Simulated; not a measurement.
**NiO2 under changes of volume**

One of the cells (12.920 Å³/atom); the others are scaled copies at fixed shape and fractional positions:

```
Ni O
1.0
     2.91215    0.00000    0.00000
    -1.45608    2.52200    0.00000
     0.00000    0.00000   10.55527
Ni O
2 4
Direct
  0.00000 0.00000 0.50000
  0.00000 0.00000 0.00000
  0.33333 0.66667 0.58908
  0.33333 0.66667 0.91092
  0.66667 0.33333 0.41092
  0.66667 0.33333 0.08908
```

The cell comes from a database or a generator and needn't be the stable form of this composition.

```yaml
Program: an electronic-structure code
Functional: PBEsol
Potentials_or_basis: all-electron LAPW, scalar-relativistic
Cutoff: 415 eV (chosen from the basis error)
Basis_error_allowed: 0.002 eV/atom
k_mesh: 10 × 10 × 3
Occupations: fermi-dirac, width 0.05 eV
Spin: collinear spin, ferromagnetic start
Starting_moments: "[1.0, 1.0, 0.0, 0.0, 0.0, 0.0] μB"
```

```tsv
volume (Å³/atom)	energy over the lowest point (meV/atom)	pressure (GPa)	gap on the mesh (eV)	largest force (eV/Å)
12.145	0.00	-7.6	0.99	0.347
12.404	?	?	?	?
12.662	33.57	-13.0	0.95	0.830
12.920	56.37	-15.2	0.93	1.041
13.179	82.57	-17.2	0.91	1.234
13.437	111.74	-18.9	0.89	1.410
13.696	143.51	-20.4	0.87	1.571
```

Task: What does the run at 12.404 Å³/atom give?

Result: Energy over the lowest point 14.60 meV/atom; pressure -10.5 GPa; gap on the mesh 0.97 eV; largest force 0.599 eV/Å.

Worked out: A Birch-Murnaghan fit of order 3 (a polynomial in V^(-2/3)) to the other rows has no minimum within the range. It gives 14.63 meV/atom at 12.404 Å³/atom, against the run's 14.60, and -dE/dV = -10.5 GPa, against -10.5. A straight line through the other rows of the gap, of slope -0.998 eV per unit of ln V, gives 0.97 eV, against the run's 0.97.

Energies are extrapolated to zero smearing.

Caveats: an odd mesh through Γ misses points on the zone boundary, where band edges often lie; the starting moments weren't kept; forces of over 1 eV/Å show positions far from the minimum, so gaps and moduli don't describe the material at rest (some runs).

Cost: 7 timed runs behind this (PBEsol single point; inputs of 6 atoms) needed 34 to 45 s of wall time each (median 39 s), on 4 threads of AMD EPYC 7R43 (Zen 3). Launch command: `dft run input.yaml --threads 4 --pin off --max-ram 14336MiB --backend cpu --events-out ev --progress --plain --runs-dir out`. The hosts were shared, and the program was a development build.
